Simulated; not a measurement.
# ZrO2 (Pca2_1): relaxation of cell and atoms with PBE

Aim: the relaxation of cell and atoms of ZrO2 with PBE.

Everything below comes from runs of the program. Logs are shortened: lines on timing, memory, paths and dates and some standing lists are left out, and cuts for length are marked.

### Step 1. The crystal as given

It takes space group Pca2_1 (No. 29, orthorhombic). The conventional cell has a = 5.260 Å, b = 5.068 Å, c = 5.077 Å, α = 90.00°, β = 90.00°, γ = 90.00°. Zr (site symmetry 1) has 7 O at 2.05 to 2.26 Å as nearest neighbours. Around O (site symmetry 1) lie 4 Zr at 2.11 to 2.26 Å. O (site symmetry 1) has 3 Zr at 2.05 to 2.15 Å as nearest neighbours.

Measurements of this composition are mostly on another form, of space group No. 14.

### Step 2. Relaxation of cell and atoms, PBE, target pressure 10 GPa, at which the enthalpy is minimised

File input.yaml:

```yaml
crystal:
  lattice:
    - [5.26, 0.0, 0.0]
    - [0.0, 5.068, 0.0]
    - [0.0, 0.0, 5.077]
  atoms:
    - { symbol: Zr, position: [0.53, 0.733, 0.25] }
    - { symbol: Zr, position: [0.47, 0.267, 0.75] }
    - { symbol: Zr, position: [0.03, 0.267, 0.25] }
    - { symbol: Zr, position: [0.97, 0.733, 0.75] }
    - { symbol: O, position: [0.729, 0.463, 0.5] }
    - { symbol: O, position: [0.271, 0.537, 0.0] }
    - { symbol: O, position: [0.229, 0.537, 0.5] }
    - { symbol: O, position: [0.771, 0.463, 0.0] }
    - { symbol: O, position: [0.861, 0.932, 0.394] }
    - { symbol: O, position: [0.139, 0.068, 0.894] }
    - { symbol: O, position: [0.361, 0.068, 0.394] }
    - { symbol: O, position: [0.639, 0.932, 0.894] }
hamiltonian:
  xc: pbe
  pseudopotentials: { kind: paw }
kpoints:
  mp_grid: { grid: [4, 4, 4] }
scf:
  occupations: { method: fermi_dirac, width: 0.05 }
output:
  forces: true
  stress: true
  eigenvalues: true
relax:
  f_tol: 0.01
  max_steps: 40
  cell: { stress_tol: 0.05, p_target: 10.0 }
```

Potentials or basis: built-in PAW.

Started as:

```
> dft run input.yaml --threads 4 --pin off --max-ram 11264MiB --backend cpu --events-out ev --progress --plain --runs-dir out
```

Standard output:

```text
Warning: RAYON_NUM_THREADS=4 ignored (pool sized by the plan → 4); use --threads N
Engine: dft, aarch64-unknown-linux-gnu
Pseudopotentials: kind: paw
Pseudopotential: Zr, paw, valence charge 12, recommended cutoff 420 eV (normal), Zr.paw
Pseudopotential: O, paw, valence charge 6, recommended cutoff 420 eV (normal), O.paw
Functional definition: PBE
  parameter kappa = 0.804
  parameter beta = 0.06672455060314922
  exchange = pbe_x(kappa = kappa, mu = beta*pi^2/3)
  correlation = pbe_c(beta = beta)
Crystal: 12 atoms, lattice volume = 135.341 Å³
Basis set: ecut = 420 eV, 2629 PW (Γ), exchange–correlation on 72×72×72 points (8 copies of the dense FFT grid, shifted against one another)
Bands: 60, of which v1, the nominal top of the filled ones, is band 48 counted from 1 (47 counted from 0)
Symmetry: 4 space group operations
Space group: Pca21 (ITA 29), of the structure as read, at distance tolerance 5.1e-5 Å
k-points: 27 of 64 (time reversal used)
Non-local potential: Zr, projectors of the file, l = 0: 3, l = 1: 2, l = 2: 2, l = 3: 2
Non-local potential: O, projectors of the file, l = 0: 2, l = 1: 2, l = 2: 1
PAW form: soft (Blöchl's): semilocal exchange-correlation on the pseudo side does not see the compensation charge
PAW one-centre angular grid: Zr, 590 points (default); XC on 64 Gauss nodes
PAW one-centre angular grid: O, 110 points (default); XC on 64 Gauss nodes
Initial density: superposition of atomic densities (neutral atoms: chi_scale 0, normalization atom), corrected by the library's trained network
Initial wavefunctions: pseudopotential atomic-orbital guess
Functional: x = pbe(κ = 0.804, μ = 0.2195149727645171), c = pbe(β = 0.06672455060314922)
SCF iter   1: F=—  HF=-21295.763870 eV  |F-HF|=—  |Δ(HF+E_count)|=         —  Δρ=4.31e-3  dr2=2.10e-2  ethr=1.77e-3  ⟨swp⟩=5.2  Hψ=6215  notcnv=0  defer=1
preconditioner: auto → Resta (q_TF=auto, 2.577 Å⁻¹)  ε∞=4.2  [insulator: Δε(μ)=3.931 eV  Ē_g=16.701 eV  σ=0.050 eV  W_gap=1.00  n_scr=32 (ndim 8)  ℏωp=29.9 eV  f_vac=0.004  D(μ)=0.00/eV (n_scr^D=0)  ε∞_Penn≈4.2]
SCF iter   2: F=—  HF=-21295.760822 eV  |F-HF|=—  |Δ(HF+E_count)|=   3.05e-3  Δρ=2.24e-3  dr2=2.50e-3  ethr=2.19e-5  ⟨swp⟩=2.0  Hψ=3093  notcnv=0  defer=19
SCF iter   3: F=—  HF=-21295.761058 eV  |F-HF|=—  |Δ(HF+E_count)|=   2.36e-4  Δρ=1.07e-3  dr2=7.91e-4  ethr=2.60e-6  ⟨swp⟩=2.1  Hψ=2266  notcnv=0  defer=19
SCF iter   4: F=—  HF=-21295.761311 eV  |F-HF|=—  |Δ(HF+E_count)|=   2.53e-4  Δρ=4.80e-4  dr2=1.60e-4  ethr=8.24e-7  ⟨swp⟩=2.0  Hψ=2546  notcnv=0  defer=19
SCF iter   5: F=—  HF=-21295.761362 eV  |F-HF|=—  |Δ(HF+E_count)|=   5.09e-5  Δρ=1.04e-4  dr2=8.63e-6  ethr=1.66e-7  ⟨swp⟩=2.0  Hψ=2123  notcnv=0  defer=19
SCF iter   6: F=—  HF=-21295.761226 eV  |F-HF|=—  |Δ(HF+E_count)|=   1.36e-4  Δρ=2.09e-5  dr2=4.51e-7  ethr=8.99e-9  ⟨swp⟩=2.6  Hψ=2609  notcnv=0  defer=19
SCF iter   7: F=-21295.761226 eV  HF=-21295.761226 eV  |F-HF|=1.29e-8  |Δ(HF+E_count)|=   1.58e-9  Δρ=3.75e-6  dr2=9.18e-9  ethr=1.04e-10  ⟨swp⟩=9.5  Hψ=6672  notcnv=0
SCF 1 converged in 7 iterations: F = -21295.761226 eV  dr2 = 9.18e-9
relax step   1: F+E_penalty+E_count = -21295.76122626 eV  Δ(F+E_penalty+E_count) = +0.000e0 eV  max|allowed force component| = 1.909e-1 eV/Å  Δτ_max = 0.0000 Å  P = +6.178 GPa  Ω = 135.341 Å³  (7 SCF iters, dr2 threshold 1.00e-7 eV, accepted)
Crystal: 12 atoms, lattice volume = 132.700 Å³
Basis set: ecut = 420 eV, 2597 PW (Γ), exchange–correlation on 72×72×72 points (8 copies of the dense FFT grid, shifted against one another)
Initial density: handed on by an earlier stage of this run
Initial wavefunctions: those handed on with the density
iter 1 solved again at ethr=1.26e-5 eV; its pass at ethr=3.10e-3 eV (dr2=1.21e-2 eV) is discarded
SCF iter   1: F=—  HF=-21295.648487 eV  |F-HF|=—  |Δ(HF+E_count)|=         —  Δρ=3.75e-3  dr2=1.26e-2  ethr=1.26e-5  ⟨swp⟩=1.5  Hψ=7177  notcnv=0
preconditioner: auto → Resta (q_TF=auto, 2.585 Å⁻¹)  ε∞=4.2  [insulator: Δε(μ)=3.987 eV  Ē_g=16.831 eV  σ=0.050 eV  W_gap=1.00  n_scr=32 (ndim 8)  ℏωp=30.2 eV  f_vac=0.000  D(μ)=0.00/eV (n_scr^D=0)  ε∞_Penn≈4.2]
SCF iter   2: F=—  HF=-21295.646042 eV  |F-HF|=—  |Δ(HF+E_count)|=   2.44e-3  Δρ=1.65e-3  dr2=2.69e-3  ethr=1.26e-5  ⟨swp⟩=2.0  Hψ=2336  notcnv=0
SCF iter   3: F=—  HF=-21295.645785 eV  |F-HF|=—  |Δ(HF+E_count)|=   2.57e-4  Δρ=8.09e-4  dr2=7.08e-4  ethr=2.80e-6  ⟨swp⟩=2.6  Hψ=2593  notcnv=0
[... 80 lines left out ...]
basis re-selected at this cell: Δ(F+E_penalty+E_count) = +4.018e-4 eV, ΔP = -0.002 GPa vs the last step (what re-selecting the basis moved, of the pressure what is left beyond the Pulay correction that the steps carried, after the strain that the cell walked since its last selection, with what the two solves' SCF thresholds leave and, on support functions, any second-order correction that the steps lacked; it is no measure of the basis error at this ecutwfc). This SCF's stress stands 6.96e-3 GPa from its target on what of the cell is left free (relax.cell.stress_tol is 5.00e-2 GPa) and its largest allowed force component is 1.23e-3 eV/Å (relax.f_tol is 1.00e-2 eV/Å): within both
SCF converged after 5 iterations
Free energy (F): -21295.651648 eV
Harris-Foulkes:  -21295.651648 eV  (|F-HF|=2.18e-11)
Internal energy: -21295.651648 eV  (E = F + TS)
E sigma→0 (E₀):  -21295.651648 eV
Fermi energy:    13.511787 eV
--- Per-component energies (eV) ---
  E_band       = -265.276730
  E_kinetic    = 2759.033083
  E_local      = -4647.595930  (includes V_loc(G=0)·N_el)
  E_nonlocal   = 686.199500
  E_hartree    = 1536.009341
  E_xc         = -1249.551639
  E_vxc        = -1533.581931  (∫ρ·V_xc dr)
  E_paw        = -13076.721765  (= ΣΔE_a)
  E_vpaw       = -601.369960  (= ΣTr[D̂ρ^β])
  E_aug_tail   = 0.019912  (compensation charges beyond the density's cutoff)
  E_ewald      = -7303.044149
  E_smearing   = -0.000000  (= −TS)
  E_closure    = 0.000000  (closes the sum)
  Σ components = -21295.651648   (vs F -21295.651648, Δ=0.00e0)
--- Forces (eV/Å), atoms counted from 1 ---
  atom   1  Zr    -0.00122989     0.00044650     0.00017776
  atom   2  Zr     0.00122989    -0.00044650     0.00017776
  atom   3  Zr    -0.00122989    -0.00044650     0.00017776
  atom   4  Zr     0.00122989     0.00044650     0.00017776
  atom   5  O      0.00037559    -0.00059130    -0.00026579
  atom   6  O     -0.00037559     0.00059130    -0.00026579
  atom   7  O      0.00037559     0.00059130    -0.00026579
  atom   8  O     -0.00037559    -0.00059130    -0.00026579
  atom   9  O     -0.00005987    -0.00061536     0.00008724
  atom  10  O      0.00005987     0.00061536     0.00008724
  atom  11  O     -0.00005987     0.00061536     0.00008724
  atom  12  O      0.00005987    -0.00061536     0.00008724
  max |Σ_I F_I| component: 3.15e-6 eV/Å
--- Stress (GPa, compression-positive) ---
        9.993044       0.000000       0.000000
        0.000000       9.995220       0.000000
        0.000000       0.000000       9.994386
  P = ⅓ Tr σ = 9.9942 GPa (99.942 kbar)
--- Band table (eV; the first three rows and the last of 27) ---
  k-point 0: bands = ["-35.9260", "-35.8569", "-35.8554", "-35.8514", "-14.5982", "-14.5881", "-14.5839", "-14.1305", "-14.0356", "-14.0240", "-14.0197", "-13.9763", "-13.9552", "-13.8255", "-13.7994", "-13.7855", "-6.2466", "-5.1639", "-4.9788", "-4.8963", "-4.2016", "-4.1680", "-4.0387", "-3.8440", "6.2992", "6.4663", "6.5329", "6.9493", "7.1626", "7.1712", "8.5412", "8.5688", "8.6265", "8.7751", "9.1542", "9.2216", "9.3678", "9.6552", "9.6980", "9.9725", "10.0295", "10.3859", "10.5787", "10.6308", "10.8315", "11.3287", "11.4438", "11.5383", "16.0661", "16.1158", "16.2350", "16.6328", "16.6996", "17.0389", "17.0984", "17.4817", "17.6010", "17.8900", "18.2868", "18.2998"]
  k-point 1: bands = ["-35.9151", "-35.8623", "-35.8566", "-35.8556", "-14.5290", "-14.5261", "-14.5016", "-14.2128", "-14.0963", "-14.0302", "-14.0232", "-13.9860", "-13.9234", "-13.8792", "-13.8511", "-13.8242", "-5.9677", "-5.1167", "-4.9842", "-4.8819", "-4.3269", "-4.1810", "-4.0664", "-3.9616", "6.4350", "6.5615", "6.9007", "7.0915", "7.3012", "7.6654", "8.1554", "8.2156", "8.5162", "8.7141", "8.8714", "9.2820", "9.3628", "9.4320", "9.4972", "9.9557", "10.0898", "10.2553", "10.4710", "10.7038", "10.8233", "11.2658", "11.3507", "11.3905", "15.7791", "16.1354", "16.2195", "16.5252", "16.8626", "17.1060", "17.1426", "17.1716", "17.9270", "18.1854", "18.2989", "18.3061"]
  k-point 2: bands = ["-35.8888", "-35.8888", "-35.8561", "-35.8561", "-14.3853", "-14.3853", "-14.3815", "-14.3815", "-14.1719", "-14.1719", "-14.0067", "-14.0067", "-13.9002", "-13.9002", "-13.8762", "-13.8762", "-5.3266", "-5.3266", "-5.0289", "-5.0289", "-4.2342", "-4.2342", "-4.1281", "-4.1281", "6.6778", "6.6778", "7.5674", "7.5674", "7.5743", "7.5743", "8.0128", "8.0128", "8.2048", "8.2048", "9.0874", "9.0874", "9.0997", "9.0997", "9.5411", "9.5411", "9.9769", "9.9769", "10.6776", "10.6776", "11.2094", "11.2094", "11.2698", "11.2698", "15.7258", "15.7258", "16.2557", "16.2557", "17.1610", "17.1610", "17.1958", "17.1958", "18.2513", "18.2513", "18.2903", "18.2903"]
  k-point 26: bands = ["-35.8723", "-35.8723", "-35.8723", "-35.8723", "-14.5735", "-14.5735", "-14.5735", "-14.5735", "-13.9107", "-13.9107", "-13.9107", "-13.9107", "-13.8606", "-13.8606", "-13.8606", "-13.8606", "-5.3366", "-5.3366", "-5.3366", "-5.3366", "-4.0248", "-4.0248", "-4.0248", "-4.0248", "7.3849", "7.3849", "7.3849", "7.3849", "7.6946", "7.6946", "7.6946", "7.6946", "8.7717", "8.7717", "8.7717", "8.7717", "9.5463", "9.5463", "9.5463", "9.5463", "10.1436", "10.1436", "10.1436", "10.1436", "10.7507", "10.7507", "10.7507", "10.7507", "15.7927", "15.7927", "15.7927", "15.7927", "16.8001", "16.8001", "16.8001", "16.8001", "17.8788", "17.8788", "17.8788", "17.8788"]
--- Relaxed structure (7 steps of the walk, 7 accepted, 2 SCFs on fresh bases) ---
  F+E_penalty+E_count = -21295.65164824 eV   max|allowed force component| = 1.230e-3 eV/Å   (the final SCF, on the basis selected at the relaxed cell)
  cell:  # Å, volume = 132.6460 Å³
    - [5.238102316654991, 0.0, 0.0]
    - [0.0, 5.0255469228847645, 0.0]
    - [0.0, 0.0, 5.038913927441895]
  atoms:
    - { symbol: Zr, position: [0.5316909756454282, 0.7318653003385547, 0.25595347362740656] }
    - { symbol: Zr, position: [0.4683090243545719, 0.2681346996614453, 0.7559534736274065] }
    - { symbol: Zr, position: [0.0316909756454282, 0.2681346996614453, 0.25595347362740656] }
    - { symbol: Zr, position: [0.9683090243545721, 0.7318653003385547, 0.7559534736274065] }
    - { symbol: O, position: [0.7363414547262245, 0.457708107173385, 0.5039060499437079] }
    - { symbol: O, position: [0.2636585452737755, 0.5422918928266149, 0.003906049943707996] }
    - { symbol: O, position: [0.23634145472622456, 0.5422918928266149, 0.5039060499437079] }
    - { symbol: O, position: [0.7636585452737757, 0.457708107173385, 0.003906049943707996] }
    - { symbol: O, position: [0.872483048503179, 0.9238015465210018, 0.3841404764288856] }
    - { symbol: O, position: [0.12751695149682107, 0.0761984534789984, 0.8841404764288853] }
    - { symbol: O, position: [0.372483048503179, 0.0761984534789984, 0.3841404764288856] }
    - { symbol: O, position: [0.6275169514968211, 0.9238015465210018, 0.8841404764288853] }
```

Run time: 59 s. Hardware: 4 threads of Arm Neoverse V1, shared host; peak memory 0.56 GiB.

Results:

```yaml
Free_energy: -21295.6516 eV
Relaxed_volume: 11.05 Å³/atom
Relaxed_cell: a = 5.238 Å, b = 5.026 Å, c = 5.039 Å, α = 90.00°, β = 90.00°, γ = 90.00°
Space_group_after_relaxing_to_0.05_Å: Pca2_1 (No. 29)
Energy_change_on_relaxing_the_enthalpy_is_what_falls: +9.1 meV/atom
Ionic_steps: 9
Pressure_after_relaxing: 10.0 GPa
Band_gap_on_the_k_mesh: 3.94 eV, indirect (least direct gap 4.01 eV)
```

Step by step:
| step | energy change (eV) | largest force (eV/Å) | volume (Å³) |
| --- | --- | --- | --- |
| 1 | 0.0000 | 0.2358 | 135.34 |
| 2 | 0.1155 | 0.1638 | 132.70 |
| 3 | 0.0891 | 0.1152 | 133.03 |
| 4 | 0.0942 | 0.3059 | 132.89 |
| 5 | 0.1010 | 0.0431 | 132.64 |
| 6 | 0.0953 | 0.0043 | 132.72 |
| 7 | 0.1052 | 0.0038 | 132.72 |
| 8 | 0.1092 | 0.0013 | 132.65 |
| 9 | 0.1096 | 0.0013 | 132.65 |

Final structure:
```yaml
crystal:
  lattice:
    - [5.23810, 0.00000, 0.00000]
    - [0.00000, 5.02555, 0.00000]
    - [0.00000, 0.00000, 5.03891]
  atoms:
    - { symbol: Zr, position: [0.53169, 0.73187, 0.25595] }
    - { symbol: Zr, position: [0.46831, 0.26813, 0.75595] }
    - { symbol: Zr, position: [0.03169, 0.26813, 0.25595] }
    - { symbol: Zr, position: [0.96831, 0.73187, 0.75595] }
    - { symbol: O, position: [0.73634, 0.45771, 0.50391] }
    - { symbol: O, position: [0.26366, 0.54229, 0.00391] }
    - { symbol: O, position: [0.23634, 0.54229, 0.50391] }
    - { symbol: O, position: [0.76366, 0.45771, 0.00391] }
    - { symbol: O, position: [0.87248, 0.92380, 0.38414] }
    - { symbol: O, position: [0.12752, 0.07620, 0.88414] }
    - { symbol: O, position: [0.37248, 0.07620, 0.38414] }
    - { symbol: O, position: [0.62752, 0.92380, 0.88414] }
```

Levels at points of the mesh, in eV from the valence-band top:
```
              k point  band 45  band 46  band 47  band 48  band 49  band 50  band 51  band 52
   (0.00, 0.00, 0.00)    -0.71    -0.21    -0.09     0.00     4.53     4.58     4.70     5.09
  (0.00, 0.00, -0.50)    -0.33    -0.33    -0.27    -0.27     4.19     4.19     4.72     4.72
  (0.00, -0.50, 0.00)    -0.72    -0.33    -0.18    -0.07     3.94     4.40     4.51     5.02
 (0.00, -0.50, -0.50)    -0.98    -0.98    -0.38    -0.38     4.11     4.11     4.43     4.43
  (-0.50, 0.00, 0.00)    -0.66    -0.66    -0.38    -0.38     4.71     4.71     5.01     5.01
 (-0.50, 0.00, -0.50)    -0.69    -0.69    -0.69    -0.69     4.70     4.70     4.70     4.70
 (-0.50, -0.50, 0.00)    -0.60    -0.60    -0.43    -0.43     4.33     4.33     4.58     4.58
(-0.50, -0.50, -0.50)    -0.79    -0.79    -0.79    -0.79     4.25     4.25     4.25     4.25
```

Caveat: the plane-wave basis is chosen anew once the cell has moved, so the energies of steps on either side of that aren't comparable; the pressure holds a Pulay correction of +0.7 GPa for the finite cutoff.
